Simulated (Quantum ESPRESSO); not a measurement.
# GaCuSe2 (P4/mmm) in Quantum ESPRESSO: reference runs

Aim: a first look at GaCuSe2 with PBE, on the cell as given.

Program: Quantum ESPRESSO 7.5. These are calculated values, not measurements. Logs are shortened: lines on timing, memory, paths and dates and some standing lists are left out, and cuts for length are marked.

**1. The crystal as given**

The structure is tetragonal, space group P4/mmm (No. 123). Conventional cell: a = 3.774 Å, b = 3.774 Å, c = 5.266 Å, α = 90.00°, β = 90.00°, γ = 90.00°. Se (site symmetry 4/mmm) is surrounded by 2 Ga at 2.63 Å and 4 Cu at 2.67 Å. Around Se (site symmetry 4/mmm) lie 2 Cu at 2.63 Å and 4 Ga at 2.67 Å. Ga (site symmetry 4/mmm) has 6 Se at 2.63 to 2.67 Å as nearest neighbours. Cu (site symmetry 4/mmm) has 6 Se at 2.63 to 2.67 Å as nearest neighbours.

Measurements of this composition are mostly on another form, of space group No. 122.

**2. Single point, PBE**

The input, pw.in:

```
&CONTROL
  calculation = 'scf'
  prefix = 'pwscf'
  outdir = './tmp'
  pseudo_dir = './pseudo'
  tprnfor = .true.
  tstress = .true.
  disk_io = 'nowf'
/
&SYSTEM
  ibrav = 0
  nat = 4
  ntyp = 3
  ecutwfc = 70
  ecutrho = 560
  nbnd = 26
  occupations = 'smearing'
  smearing = 'fd'
  degauss = 0.00367493
/
&ELECTRONS
  conv_thr = 8d-10
  electron_maxstep = 120
  mixing_beta = 0.5
/
ATOMIC_SPECIES
Se    78.9710 Se_pbe_v1.uspp.F.UPF
Ga    69.7230 Ga.pbe-dn-kjpaw_psl.1.0.0.UPF
Cu    63.5460 Cu.paw.z_11.ld1.psl.v1.0.0-low.upf
CELL_PARAMETERS angstrom
   3.7744160000    0.0000000000    0.0000000000
   0.0000000000    3.7744160000    0.0000000000
   0.0000000000    0.0000000000    5.2658910000
ATOMIC_POSITIONS crystal
Se     0.5000000000    0.5000000000    0.0000000000
Se     0.0000000000    0.0000000000    0.5000000000
Ga     0.5000000000    0.5000000000    0.5000000000
Cu     0.0000000000    0.0000000000    0.0000000000
K_POINTS automatic
7 7 5 0 0 0
```

Potentials or basis: SSSP 1.3 efficiency PBE.

Started as:

```bash
$ OMP_NUM_THREADS=1 pw.x -in pw.in > pw.out
```

pw.out:

```text
This program is part of the open-source Quantum ESPRESSO suite
     for quantum simulation of materials; please cite
         "P. Giannozzi et al., J. Phys.:Condens. Matter 21 395502 (2009);
         "P. Giannozzi et al., J. Phys.:Condens. Matter 29 465901 (2017);
         "P. Giannozzi et al., J. Chem. Phys. 152 154105 (2020);
     in publications or presentations arising from this work. More details at

     file Ga.pbe-dn-kjpaw_psl.1.0.0.UPF: wavefunction(s)  4S renormalized
     file Cu.paw.z_11.ld1.psl.v1.0.0-low.upf: wavefunction(s)  4S 3D renormalized
     Message from routine setup:
     using ibrav=0 with symmetry is DISCOURAGED, use correct ibrav instead

     G-vector sticks info
     --------------------
     sticks:   dense  smooth     PW     G-vecs:    dense   smooth      PW
     Sum        2249    1125    325               113171    40025    6161

     Using Slab Decomposition

     bravais-lattice index     =            0
     lattice parameter (alat)  =       7.1326  a.u.
     unit-cell volume          =     506.2534 (a.u.)^3
     number of atoms/cell      =            4
     number of atomic types    =            3
     number of electrons       =        36.00
     number of Kohn-Sham states=           26
     kinetic-energy cutoff     =      70.0000  Ry
     charge density cutoff     =     560.0000  Ry
     scf convergence threshold =      8.0E-10
     mixing beta               =       0.5000
     number of iterations used =            8  plain     mixing
     Exchange-correlation= SLA  PW   PBX  PBC
                           (   1   4   3   4   0   0   0)

     celldm(1)=   7.132613  celldm(2)=   0.000000  celldm(3)=   0.000000
     celldm(4)=   0.000000  celldm(5)=   0.000000  celldm(6)=   0.000000

     crystal axes: (cart. coord. in units of alat)
               a(1) = (   1.000000   0.000000   0.000000 )
               a(2) = (   0.000000   1.000000   0.000000 )
               a(3) = (   0.000000   0.000000   1.395154 )

     reciprocal axes: (cart. coord. in units 2 pi/alat)
               b(1) = (  1.000000  0.000000  0.000000 )
               b(2) = (  0.000000  1.000000  0.000000 )
               b(3) = (  0.000000  0.000000  0.716767 )

     PseudoPot. # 1 for Se read from file:
     Se_pbe_v1.uspp.F.UPF
     Pseudo is Ultrasoft + core correction, Zval =  6.0
     Generated by new atomic code, or converted to UPF format
     Using radial grid of  877 points,  6 beta functions with:
                l(1) =   0
                l(2) =   0
                l(3) =   1
                l(4) =   1
                l(5) =   2
                l(6) =   2
     Q(r) pseudized with  8 coefficients,  rinner =    1.300   1.300   1.300
                                                       1.300   1.300

     PseudoPot. # 2 for Ga read from file:
     Ga.pbe-dn-kjpaw_psl.1.0.0.UPF
     Pseudo is Projector augmented-wave + core cor, Zval = 13.0
     Generated using "atomic" code by A. Dal Corso  v.5.1
     Shape of augmentation charge: PSQ
     Using radial grid of 1205 points,  6 beta functions with:
                l(1) =   0
                l(2) =   0
                l(3) =   1
                l(4) =   1
                l(5) =   2
                l(6) =   2
     Q(r) pseudized with 0 coefficients

     PseudoPot. # 3 for Cu read from file:
     Cu.paw.z_11.ld1.psl.v1.0.0-low.upf
     Pseudo is Projector augmented-wave + core cor, Zval = 11.0
     Generated using &quot;atomic&quot; code by A. Dal Corso  v.6.3MaX
     Shape of augmentation charge: PSQ
     Using radial grid of 1199 points,  6 beta functions with:
                l(1) =   0
                l(2) =   0
                l(3) =   1
                l(4) =   1
                l(5) =   2
                l(6) =   2
     Q(r) pseudized with 0 coefficients

     atomic species   valence    mass     pseudopotential
     Se                6.00    78.97100     Se( 1.00)
     Ga               13.00    69.72300     Ga( 1.00)
     Cu               11.00    63.54600     Cu( 1.00)

     16 Sym. Ops., with inversion, found

   Cartesian axes

     site n.     atom                  positions (alat units)
         1        Se     tau(   1) = (   0.5000000   0.5000000   0.0000000  )
         2        Se     tau(   2) = (   0.0000000   0.0000000   0.6975769  )
         3        Ga     tau(   3) = (   0.5000000   0.5000000   0.6975769  )
         4        Cu     tau(   4) = (   0.0000000   0.0000000   0.0000000  )

     number of k points=    30  Fermi-Dirac smearing, width (Ry)=  0.0037
                       cart. coord. in units 2pi/alat
        k(    1) = (   0.0000000   0.0000000   0.0000000), wk =   0.0081633
        k(    2) = (   0.0000000   0.0000000   0.1433534), wk =   0.0163265
        k(    3) = (   0.0000000   0.0000000   0.2867067), wk =   0.0163265
        k(    4) = (   0.0000000   0.1428571   0.0000000), wk =   0.0326531
        k(    5) = (   0.0000000   0.1428571   0.1433534), wk =   0.0653061
        k(    6) = (   0.0000000   0.1428571   0.2867067), wk =   0.0653061
[... 22 lines left out ...]
        k(   29) = (   0.4285714   0.4285714   0.1433534), wk =   0.0653061
        k(   30) = (   0.4285714   0.4285714   0.2867067), wk =   0.0653061

     Dense  grid:   113171 G-vectors     FFT dimensions: (  54,  54,  75)

     Smooth grid:    40025 G-vectors     FFT dimensions: (  40,  40,  54)

     Initial potential from superposition of free atoms

     starting charge      35.9967, renormalised to      36.0000
     Starting wfcs are   26 randomized atomic wfcs

     Self-consistent Calculation

     iteration #  1     ecut=    70.00 Ry     beta= 0.50
     Davidson diagonalization with overlap
     ethr =  1.00E-02,  avg # of iterations =  5.1

     Threshold (ethr) on eigenvalues was too large:
     Diagonalizing with lowered threshold

     Davidson diagonalization with overlap
     ethr =  1.46E-04,  avg # of iterations =  7.7

     total energy              =    -578.27760027 Ry
     estimated scf accuracy    <       0.05172358 Ry

     iteration #  2     ecut=    70.00 Ry     beta= 0.50
     Davidson diagonalization with overlap
     ethr =  1.44E-04,  avg # of iterations =  3.1

     total energy              =    -578.28854353 Ry
     estimated scf accuracy    <       0.01902829 Ry

     iteration #  3     ecut=    70.00 Ry     beta= 0.50
     Davidson diagonalization with overlap
     ethr =  5.29E-05,  avg # of iterations =  3.2

     total energy              =    -578.29225566 Ry
     estimated scf accuracy    <       0.02209356 Ry

     iteration #  4     ecut=    70.00 Ry     beta= 0.50
     Davidson diagonalization with overlap
     ethr =  5.29E-05,  avg # of iterations =  2.0

     total energy              =    -578.29564530 Ry
     estimated scf accuracy    <       0.00195129 Ry

     iteration #  5     ecut=    70.00 Ry     beta= 0.50
     Davidson diagonalization with overlap
     ethr =  5.42E-06,  avg # of iterations =  8.0

     total energy              =    -578.29707969 Ry
     estimated scf accuracy    <       0.00125538 Ry

     iteration #  6     ecut=    70.00 Ry     beta= 0.50
     Davidson diagonalization with overlap
     ethr =  3.49E-06,  avg # of iterations =  1.9

     total energy              =    -578.29712785 Ry
     estimated scf accuracy    <       0.00014701 Ry

     iteration #  7     ecut=    70.00 Ry     beta= 0.50
     Davidson diagonalization with overlap
     ethr =  4.08E-07,  avg # of iterations =  6.2
[... 11 lines left out ...]
     iteration #  9     ecut=    70.00 Ry     beta= 0.50
     Davidson diagonalization with overlap
     ethr =  2.92E-09,  avg # of iterations =  2.5

     total energy              =    -578.29721628 Ry
     estimated scf accuracy    <       0.00000026 Ry

     iteration # 10     ecut=    70.00 Ry     beta= 0.50
     Davidson diagonalization with overlap
     ethr =  7.34E-10,  avg # of iterations =  4.5

     total energy              =    -578.29721636 Ry
     estimated scf accuracy    <       0.00000001 Ry

     iteration # 11     ecut=    70.00 Ry     beta= 0.50
     Davidson diagonalization with overlap
     ethr =  2.82E-11,  avg # of iterations =  8.4

     total energy              =    -578.29721639 Ry
     estimated scf accuracy    <          8.9E-09 Ry

     iteration # 12     ecut=    70.00 Ry     beta= 0.50
     Davidson diagonalization with overlap
     ethr =  2.46E-11,  avg # of iterations =  1.1

     total energy              =    -578.29721639 Ry
     estimated scf accuracy    <          8.8E-10 Ry

     iteration # 13     ecut=    70.00 Ry     beta= 0.50
     Davidson diagonalization with overlap
     ethr =  2.45E-12,  avg # of iterations =  6.4

     End of self-consistent calculation

          k = 0.0000 0.0000 0.0000 (  5007 PWs)   bands (ev):

    -6.5984  -6.4119  -6.4060  -6.3629  -6.3629  -6.0100  -3.7805   2.8477
     5.3679   5.3679   5.4818   6.1761   6.3845   6.4347   6.4347   6.5799
     7.5232   7.7546   7.7546   9.9676  12.8973  16.6334  16.6334  16.7063
    16.7063  17.1456

          k = 0.0000 0.0000 0.1434 (  5019 PWs)   bands (ev):

    -6.5884  -6.4119  -6.4060  -6.3635  -6.3635  -5.8604  -4.0569   2.9238
     5.4065   5.4083   5.4083   6.1798   6.3848   6.5073   6.5073   6.5255
     7.5814   7.5814   7.6637  11.0683  13.0117  15.2181  16.0958  16.0958
    16.2777  17.7034

          k = 0.0000 0.0000 0.2867 (  5038 PWs)   bands (ev):

    -6.5753  -6.4118  -6.4060  -6.3644  -6.3644  -5.4520  -4.6555   3.2958
     4.3819   5.4709   5.4709   6.1858   6.3852   6.7571   6.7571   7.1730
     7.1730   7.2468   8.6560  11.6422  13.2618  13.9441  15.3540  16.0241
    16.0241  16.7265

          k = 0.0000 0.1429 0.0000 (  5015 PWs)   bands (ev):

    -6.5790  -6.4132  -6.4072  -6.3661  -6.3626  -5.8724  -3.7884   3.0062
     3.7722   5.4239   5.7532   6.2989   6.3616   6.3905   6.4401   6.9408
     7.3642   7.4427   8.1078  11.0635  13.5240  15.1610  15.4333  15.8934
    16.8771  17.7011

          k = 0.0000 0.1429 0.1434 (  5025 PWs)   bands (ev):

    -6.5651  -6.4132  -6.4071  -6.3669  -6.3632  -5.7319  -4.0349   2.6778
     4.3595   5.4718   5.4796   6.1455   6.2331   6.4291   6.4504   6.6387
     7.6807   7.9612   8.2830  11.5372  13.6012  14.9112  15.0233  15.2043
    16.7919  17.4668

          k = 0.0000 0.1429 0.2867 (  5018 PWs)   bands (ev):

    -6.5459  -6.4132  -6.4069  -6.3681  -6.3641  -5.3490  -4.5810   2.6229
     4.1015   5.5740   5.5898   5.9947   6.0651   6.4487   6.7157   6.9206
     7.6440   8.1325   9.2016  11.9946  13.3993  13.7721  14.7646  15.3193
    15.6195  16.7123

          k = 0.0000 0.2857 0.0000 (  5025 PWs)   bands (ev):

    -6.5442  -6.4292  -6.3965  -6.3732  -6.3620  -5.4728  -3.8860   2.4610
     3.4532   4.5793   5.3791   6.0493   6.4521   6.4817   6.5223   6.8177
     7.0410   8.6930   8.7300  12.5755  13.2665  13.3876  15.3597  15.3891
    16.9932  17.5483
[... 129 lines left out ...]
    -6.5947  -6.4782  -6.3768  -6.3704  -6.3672  -4.3519  -4.0062   1.8612
     3.4847   4.1318   5.0112   5.4433   5.7077   6.2744   6.4867   6.6787
     7.1307   7.3884   8.2044  11.0264  14.2362  14.4820  15.1807  16.1273
    16.9138  17.6120

          k = 0.2857 0.4286 0.2867 (  5007 PWs)   bands (ev):

    -6.5923  -6.4344  -6.3784  -6.3717  -6.3667  -4.2348  -4.0885   1.2831
     3.3670   4.0622   4.9577   5.1361   5.6122   6.4879   6.6555   6.6853
     7.1910   8.1556   9.3884  12.1898  12.7375  14.4298  15.3849  15.6666
    16.6393  16.9310

          k = 0.4286 0.4286 0.0000 (  4994 PWs)   bands (ev):

    -6.6606  -6.4974  -6.3744  -6.3741  -6.3560  -4.0470  -3.8898   2.7465
     2.8483   4.5528   4.8928   5.8364   5.8573   5.8691   6.2665   6.3732
     6.5378   6.7308   7.0410   9.5142  13.3056  13.5241  17.2086  17.9943
    18.1071  19.8445

          k = 0.4286 0.4286 0.1434 (  4987 PWs)   bands (ev):

    -6.6588  -6.4711  -6.3753  -6.3749  -6.3560  -4.0321  -3.8884   2.4918
     2.9743   3.7807   4.9412   5.3910   5.4994   6.2697   6.4587   6.7086
     6.7249   6.9495   7.4051  10.2848  13.8925  14.1084  15.9927  17.4614
    17.9605  18.5767

          k = 0.4286 0.4286 0.2867 (  4996 PWs)   bands (ev):

    -6.6561  -6.4273  -6.3767  -6.3762  -6.3560  -4.0143  -3.8798   1.9950
     3.2505   3.8415   4.2067   4.8053   5.0273   6.5626   6.5862   6.7094
     6.7861   7.2469   9.2706  12.1931  13.1129  15.3658  15.3980  16.0693
    17.0914  17.0939

     the Fermi energy is     8.7871 ev

!    total energy              =    -578.29721639 Ry
     estimated scf accuracy    <          4.0E-10 Ry
     smearing contrib. (-TS)   =      -0.00089232 Ry
     internal energy E=F+TS    =    -578.29632407 Ry

     The total energy is F=E-TS. E is the sum of the following terms:
     one-electron contribution =    -149.95176043 Ry
     hartree contribution      =     111.09165046 Ry
     xc contribution           =    -142.25420915 Ry
     ewald contribution        =    -196.07099507 Ry
     one-center paw contrib.   =    -201.11100987 Ry

     convergence has been achieved in  13 iterations

     Forces acting on atoms (cartesian axes, Ry/au):

     atom    1 type  1   force =     0.00000000    0.00000000    0.00000000
     atom    2 type  1   force =     0.00000000    0.00000000    0.00000000
     atom    3 type  2   force =     0.00000000    0.00000000    0.00000000
     atom    4 type  3   force =     0.00000000    0.00000000    0.00000000

     Total force =     0.000000     Total SCF correction =     0.000000

     Computing stress (Cartesian axis) and pressure

          total   stress  (Ry/bohr**3)                   (kbar)     P=        0.35
   0.00002001   0.00000000   0.00000000            2.94        0.00        0.00
   0.00000000   0.00002001   0.00000000            0.00        2.94        0.00
   0.00000000   0.00000000  -0.00003284            0.00        0.00       -4.83

=------------------------------------------------------------------------------=
   JOB DONE.
=------------------------------------------------------------------------------=
```

Run time: 2.2 min. Hardware: 1 thread of Arm Neoverse V2, shared host; peak memory 0.5 GiB.

What came out:

```yaml
Free_energy: -7868.1345 eV
Pressure: 0.0 GPa
Band_gap_on_the_k_mesh: none (metal or under the smearing width)
```

Caveat: the run has no spin polarisation. With open d or f shells a metallic result of PBE can be an artefact of self-interaction; +U or a hybrid may open a gap.
